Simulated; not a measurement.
Ga2O3: Lu on a Ga site

Computed with a plane-wave PAW code (scalar-relativistic, PAW set soft_2): PBE, no spin polarisation, 420 eV cutoff, k-mesh 2×2×2 shifted by half a step.

The relaxed host crystal (Kohn–Sham gap 2.01 eV):

```cif
data_structure
_symmetry_space_group_name_H-M 'P 1'
_symmetry_Int_Tables_number 1
_cell_length_a 6.4151
_cell_length_b 6.4151
_cell_length_c 5.8776
_cell_angle_alpha 103.293
_cell_angle_beta 103.293
_cell_angle_gamma 27.810
_cell_volume 109.64
loop_
_atom_site_label
_atom_site_type_symbol
_atom_site_fract_x
_atom_site_fract_y
_atom_site_fract_z
_atom_site_occupancy
Ga1 Ga 0.34150 0.34150 0.68582 1
Ga2 Ga 0.65850 0.65850 0.31418 1
Ga3 Ga 0.91007 0.91007 0.20527 1
Ga4 Ga 0.08993 0.08993 0.79473 1
O1 O 0.50397 0.50397 0.74331 1
O2 O 0.49603 0.49603 0.25669 1
O3 O 0.82630 0.82630 0.43566 1
O4 O 0.17370 0.17370 0.56434 1
O5 O 0.16351 0.16351 0.10920 1
O6 O 0.83649 0.83649 0.89080 1
```

Supercell of 40 atoms, rows of the matrix [[0,-1,-1],[-2,1,0],[-2,2,-1]] times the cell vectors; Lu on a Ga site at (0.341, 0.341, 0.686) in fractions of the cell above. Atoms are relaxed at the host's cell.

Distances from the Lu atom (Å), by shell of the perfect crystal:

| shell | perfect crystal | relaxed, charge 0 |
| --- | --- | --- |
| 3 O | 1.97 | 2.13 |
| 1 O | 2.04 | 2.24 |
| 2 O | 2.11 | 2.27 |
| 2 Ga | 3.08 | 3.13 |

```
charge  gap of the cell on the mesh (eV)           carriers
     0                              3.13  none in the bands
```

On this mesh the host's own supercell has a gap of 2.96 eV.

Formation energy of the neutral defect: -3.63 eV, taking atoms from and to the elements' standard states (no corrections for gases), so it belongs to those chemical potentials alone.

A negative value doesn't mean that the atoms enter by themselves: with the elements as reservoirs, compounds of them would form first.

Relaxed cell at charge 0:

```
Ga2O3 Lu_Ga charge 0
1.0
    -4.8291   -1.5416   -5.7152
    -6.2271    4.6249   -0.0062
     1.3980    6.1665   -5.7089
Lu Ga O
1 15 24
Direct
  0.6406 0.6694 0.6578
  0.9065 0.4138 0.4088
  0.1527 0.1638 0.1643
  0.3963 0.9182 0.9189
  0.6013 0.0846 0.0873
  0.8487 0.8352 0.8398
  0.1042 0.5844 0.5864
  0.3505 0.3310 0.3369
  0.4643 0.7132 0.3224
  0.7164 0.4648 0.0817
  0.9678 0.2150 0.8304
  0.2050 0.9714 0.5811
  0.7908 0.0399 0.4177
  0.0354 0.7839 0.1710
  0.2748 0.5281 0.9277
  0.5310 0.2735 0.6721
  0.4852 0.4757 0.7652
  0.7477 0.2460 0.5066
  0.0059 0.9893 0.2566
  0.2485 0.7399 0.0049
  0.7495 0.2618 0.9914
  0.9943 0.0103 0.7464
  0.2633 0.7539 0.4997
  0.4974 0.5054 0.2407
  0.4102 0.9364 0.1518
  0.6595 0.6901 0.9132
  0.9266 0.4261 0.6469
  0.1607 0.1844 0.4002
  0.8533 0.8226 0.5944
  0.0907 0.5654 0.3474
  0.3383 0.3109 0.1035
  0.5885 0.0608 0.8512
  0.0664 0.5984 0.8208
  0.3233 0.3508 0.5640
  0.5765 0.0969 0.3196
  0.8243 0.8545 0.0682
  0.1769 0.1536 0.9340
  0.4078 0.9293 0.6849
  0.6876 0.6499 0.4050
  0.9314 0.3973 0.1793
```

Caveats: semilocal functionals make gaps too small, which shifts levels too; small supercell, so energies and levels can be off by tenths of an eV; only one start was made, so other minima are possible.

Lu substitutes for Ga as an isovalent trivalent ion, which explains why the neutral cell has no carriers in the bands. The main response is steric: Lu³⁺ is much larger than Ga³⁺, so all three oxygen shells move outward, the nearest from 1.97 to 2.13 Å. The listed Ga neighbours shift far less, so the misfit is taken up largely by the surrounding oxygen atoms. The shortest Lu–O contacts remain short for sixfold-coordinated Lu, which suggests that the host still compresses the dopant.

The negative formation energy probably reflects the strong affinity of electropositive Lu for oxygen, which outweighs this strain when the elements are the reference. The rise in the sampled gap from 2.96 to 3.13 eV doesn't establish a wider fundamental gap, because the shifted mesh misses the zone centre, where the dispersive, Ga 4s-derived conduction band has its minimum. Whether Lu prefers this octahedral site to the tetrahedral one remains open without a calculation for the latter.

Time and hardware: 4 of the runs behind this (inputs of 10 to 40 atoms) took 5.6 to 79 s of wall time each, on 8 threads of Arm Neoverse V2. For example: PBE single point (40 atoms), 5.6 s; PBE cell relaxation (10 atoms), 30 s; PBE relaxation (40 atoms), 79 s. Launch command: `dft run input.yaml --threads 8 --pin off --max-ram 16384MiB --backend cpu --events-out ev --progress --plain --runs-dir out`. The times give a sense of scale, and aren't a controlled comparison. The machines were shared, so the times are rough. The program was a development build.
